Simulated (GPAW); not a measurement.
Runs of GPAW 26.7.0 on Cl. The structure is orthorhombic, space group Cmce (No. 64). Conventional cell: a = 6.290 Å, b = 4.500 Å, c = 8.210 Å, α = 90.00°, β = 90.00°, γ = 90.00°. Cl (site symmetry m) has 1 Cl at 2.02 Å as nearest neighbours. 

| task | level | potentials or basis | cell | k mesh | cutoff (eV) | ranks | maxiter | band path | band points | optimizer | gap on the mesh (eV) | pressure (GPa) | largest force (eV/Å) |
| --- | --- | --- | --- | --- | --- | --- | --- | --- | --- | --- | --- | --- | --- |
| band structure | PBE | PAW data sets generated in the run's folder for this functional, pw | as given | 5 × 5 × 3 | 600 | - | 150 | GXSRAZGYX1A1TY,ZT | 80 | - | 2.49 | 0.7 | 0.14 |
| single point | LDA | the program's PAW data sets (release 1.2.1) made for this functional, pw | as given | 6 × 6 × 3 | 450 | - | 120 | - | - | - | (a) | -2.6 | 0.14 |
| band structure | PBEsol | PAW data sets generated in the run's folder for this functional, pw | as given | 5 × 5 × 3 | 600 | - | 150 | GXSRAZGYX1A1TY,ZT | 60 | - | 2.43 | -0.9 | (b) |
| relaxation of cell and atoms | LDA | the program's PAW data sets (release 1.2.1) made for this functional, pw | relaxed | 5 × 5 × 3 | 600 | - | 150 | - | - | FIRE | (c) | 0.0 | - |

Alike in all rows: no spin polarisation; smearing fermi-dirac 0.05 eV.

Task: Estimate the missing entries.

Result: (a) 2.33; (b) 0.12; (c) 1.79.

Caveats: an odd mesh through Γ misses points on the zone boundary, where band edges often lie (some runs); the cutoff is short for stress and forces, so pressures can be off by a GPa or more (some runs); the real-space grid changes only in steps as the cell moves (some runs).

Wall-clock times with 4 atoms in the input, where recorded: LDA single point, 24 s; PBEsol band structure, 1.9 min; PBE band structure, 2.2 min. They ran on one thread of Arm Neoverse V2. The times give a sense of scale, and aren't a controlled comparison. The hosts were shared, so the times are rough.
